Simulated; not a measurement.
CuPd: hydrostatic pressure series

All numbers below come from DFT r2SCAN, scalar-relativistic, plane waves, PAW. Settings: 500 eV cutoff, 14×14×14 k-mesh, Gaussian smearing of 0.10 eV, no spin polarisation.

The relaxed crystal:

```
CELL_PARAMETERS angstrom
2.97984 0.00000 0.00000
0.00000 2.97984 0.00000
0.00000 0.00000 2.97984
ATOMIC_POSITIONS crystal
Cu 0.00000 0.00000 0.00000
Pd 0.50000 0.50000 0.50000
```

Cell and atoms are relaxed at each pressure within the symmetry of the start, at zero temperature, so transitions that lower the symmetry aren't seen. The k-mesh given is that at zero pressure and may differ at others. a, b and c are the lengths of the cell vectors above. ΔH is E + PV over the energy at zero pressure.

```tsv
P (GPa)	V (Å³/atom)	V/V0	a (Å)	b (Å)	c (Å)	ΔH (eV/atom)
-2	13.39	1.012	2.992	2.992	2.992	-0.166
0	13.23	1.000	2.980	2.980	2.980	0.000
2	13.08	0.988	2.968	2.968	2.968	0.164
5	?	?	?	?	?	?
10	12.58	0.951	2.930	2.930	2.930	0.804
20	12.08	0.913	2.891	2.891	2.891	1.573
40	?	?	?	?	?	?
```

What stands in the row for 5 GPa?

V 12.88 Å³/atom; V/V0 0.973; a 2.953 Å; b 2.953 Å; c 2.953 Å; ΔH 0.407 eV/atom.

What stands in the row for 40 GPa?

V 11.34 Å³/atom; V/V0 0.857; a 2.830 Å; b 2.830 Å; c 2.830 Å; ΔH 3.032 eV/atom.

Cost: 7 of the runs behind this (inputs of 2 atoms) took 30 to 54 s of wall time each (median 33 s), on one thread of Arm Neoverse N1 (where recorded). Among them: r2SCAN cell relaxation, 54 s. Some hosts were shared with other jobs. The program was a development build.
